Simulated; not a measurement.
Crystal: ScHCl.

```
Sc Cl H
1.0
     1.74763    1.00899    9.23166
    -1.74763    1.00899    9.23166
     0.00000   -2.01799    9.23166
Sc Cl H
2 2 2
Direct
  0.12137 0.12137 0.12137
  0.87863 0.87863 0.87863
  0.60370 0.60370 0.60370
  0.39630 0.39630 0.39630
  0.19364 0.19364 0.19364
  0.80636 0.80636 0.80636
```

The cell comes from a database or a generator and needn't be the stable form of this composition.

| Property | Result |
| --- | --- |
| Program | unnamed code |
| Task | single point |
| Functional | PBE |
| Potentials or basis | built-in PAW |
| Cutoff | 420 eV (not typed: the program's choice for these potentials) |
| k mesh | 9 × 9 × 9 |
| Occupations | fermi-dirac, width 0.05 eV |
| Spin | no spin polarisation |

On this cell: pressure 0.5 GPa; largest force 0.072 eV/Å; band gap on the k mesh none (metal or under the smearing width).

The same run follows on a disturbed copy (atoms moved at random, drawn with an rms of 0.05 Å):

```
Sc Cl H
1.0
     1.74763    1.00899    9.23166
    -1.74763    1.00899    9.23166
     0.00000   -2.01799    9.23166
Sc Cl H
2 2 2
Direct
  0.12314 0.09725 0.13629
  0.87953 0.87679 0.87784
  0.60140 0.60440 0.60151
  0.40045 0.40082 0.38916
  0.18848 0.18845 0.20590
  0.81711 0.79579 0.80534
```

Task: What changes?

Result: The energy (extrapolated to zero smearing) moves by +10.1 meV/atom; pressure 1.2 GPa; largest force 1.041 eV/Å; band gap on the k mesh none (metal or under the smearing width).

Forces on the atoms (eV/Å):
```
Sc  -0.263  0.481  0.885
Sc  -0.019 -0.134 -0.031
Cl   0.036 -0.032  0.131
Cl   0.221 -0.283 -0.574
H    0.040  0.132 -0.312
H   -0.015 -0.164 -0.098
```

Stress tensor (GPa, compression positive):
```
 1.15 -0.13 -0.27
-0.13  1.10  0.23
-0.27  0.23  1.48
```

Of two timed runs behind this (PBE single point; inputs of 6 atoms), the shorter took 6.1 s of wall time and the longer 38 s, on 2 threads of Arm Neoverse V1. Launch command: `dft run input.yaml --threads 2 --pin off --max-ram 5120MiB --backend cpu --events-out ev --progress --plain --runs-dir out`. The hosts were shared, and the program was a development build.
